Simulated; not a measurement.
ScF3:

```xyz
4
Lattice="4.0125 0.0000 0.0000 0.0000 4.0125 0.0000 0.0000 0.0000 4.0125" Properties=species:S:1:pos:R:3 pbc="T T T"
Sc    0.0000    0.0000    0.0000
F     0.0000    0.0000    2.0062
F     0.0000    2.0062    0.0000
F     2.0062    0.0000    0.0000
```

Base run:

| Property | Result |
| --- | --- |
| Program | unnamed code |
| Functional | PBE |
| Potentials or basis | built-in PAW |
| Cutoff | 420 eV (not typed: the program's choice for these potentials) |
| k mesh | 7 × 7 × 7 |
| Occupations | fermi-dirac, width 0.05 eV |
| Spin | no spin polarisation |

Its results: band gap on the k mesh 6.37 eV, indirect (least direct gap 6.87 eV); pressure 3.7 GPa.

Question: After a change of settings the same cell gave: band gap on the k mesh 6.32 eV, indirect (least direct gap 6.82 eV); pressure 0.6 GPa. Which change was it?
A. occupations from fermi-dirac, width 0.05 eV to gaussian, width 0.011 eV
B. functional from PBE to LDA
C. functional from PBE to PBEsol

Answer: C.

PBEsol binds more tightly than PBE, so the same cell stands under less pressure.

Caveats: the PAW data sets come from PBE, with cores solved anew for the run's functional, which leaves a small shift of forces and pressure (some runs).

Wall-clock times with 4 atoms in the input: PBE single point, 1.6 s; LDA band structure, 2.4 s; PBE band structure, 3.4 s; PBEsol band structure, 3.4 s. They ran on 2 threads of Intel Xeon at 2.7 GHz. This isn't a like-for-like benchmark. The hosts were shared with other jobs. The program was a development build.
